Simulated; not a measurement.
Input for the program (plane-wave DFT), SnSb:

```yaml
crystal:
  lattice:
    - [0.0, 3.065, 3.065]
    - [3.065, 0.0, 3.065]
    - [3.065, 3.065, 0.0]
  atoms:
    - { symbol: Sn, position: [0.0, 0.0, 0.0] }
    - { symbol: Sb, position: [0.5, 0.5, 0.5] }
basis:
  ecutwfc: 420
kpoints:
  mp_grid: { kspacing: 1.2 }
hamiltonian:
  xc: pbesol
scf:
  occupations: { method: fermi_dirac, width: 0.045 }
  n_extra_bands: 3
output:
  forces: false
  stress: true
  eigenvalues: true
```

Command:

```bash
dft run input.yaml --threads 1 --pin off --max-ram 1331MiB --backend cpu --events-out ev --progress --plain --runs-dir out
```

From the log (HF is the Harris–Foulkes energy, dr2 the density residual in eV):

```text
scf.n_extra_bands = 3 over 15 filled bands (N_el = 29.0): the run solves 18 bands
Pseudopotential: Sn, paw, valence charge 14, recommended cutoff 420 eV (normal)
Pseudopotential: Sb, paw, valence charge 15, recommended cutoff 420 eV (normal)
Crystal: 2 atoms, lattice volume = 57.587 Å³
Basis set: ecut = 420 eV, 1139 PW (Γ)
Bands: 18, of which v1, the nominal top of the filled ones, is band 15 counted from 1 (14 counted from 0)
Symmetry: 48 space group operations
Space group: Fm-3m (ITA 225), of the structure as read, at distance tolerance 3.9e-5 Å
k-points: 3 of 8
PAW frozen core: Sn, regenerated for the run's functional, and the local potential with it (the file was generated under x = pbe(κ = 0.804, μ = 0.2195), c = pbe(β = 0.0667))
PAW frozen core: Sb, regenerated for the run's functional, and the local potential with it (the file was generated under x = pbe(κ = 0.804, μ = 0.2195), c = pbe(β = 0.0667))
Initial density: superposition of atomic densities, corrected by the library's trained network
SCF iter   1: HF=-12355.813763 eV  Δρ=2.25e-2  dr2=7.07e-1
SCF iter   2: HF=-12355.579135 eV  Δρ=6.24e-3  dr2=2.34e-2
SCF iter   3: HF=-12355.569946 eV  Δρ=2.50e-3  dr2=4.31e-3
SCF iter   4: HF=-12355.570303 eV  Δρ=8.87e-4  dr2=5.25e-4
SCF iter   5: HF=-12355.570450 eV  Δρ=1.54e-4  dr2=1.32e-5
SCF iter   6: HF=-12355.570446 eV  Δρ=2.04e-5  dr2=2.22e-7
SCF iter   7: F=-12355.570447 eV  HF=-12355.570447 eV  Δρ=2.01e-6  dr2=2.10e-9
SCF 1 converged in 7 iterations: F = -12355.570447 eV  dr2 = 2.10e-9
SCF converged after 7 iterations
Free energy (F): -12355.570447 eV
E sigma→0 (E₀):  -12355.567734 eV
Entropy (-TS):   -0.005425 eV (-2.712 meV/atom)
Fermi energy:    10.417755 eV
--- Stress (GPa, compression-positive) ---
        6.552622      -0.000000       0.000000
       -0.000000       6.552622       0.000000
       -0.000000      -0.000000       6.552622
  P = ⅓ Tr σ = 6.5526 GPa (65.526 kbar)
```

The inputs are trials, many of them unsound on purpose. Their numbers show the effect of the settings and aren't properties of the material.

Wall-clock times with 2 atoms in the input: PBEsol single point, 2.1 s; PBE single point, 3 s. They ran on one thread (processor not recorded). This isn't a like-for-like benchmark. The program was a development build.
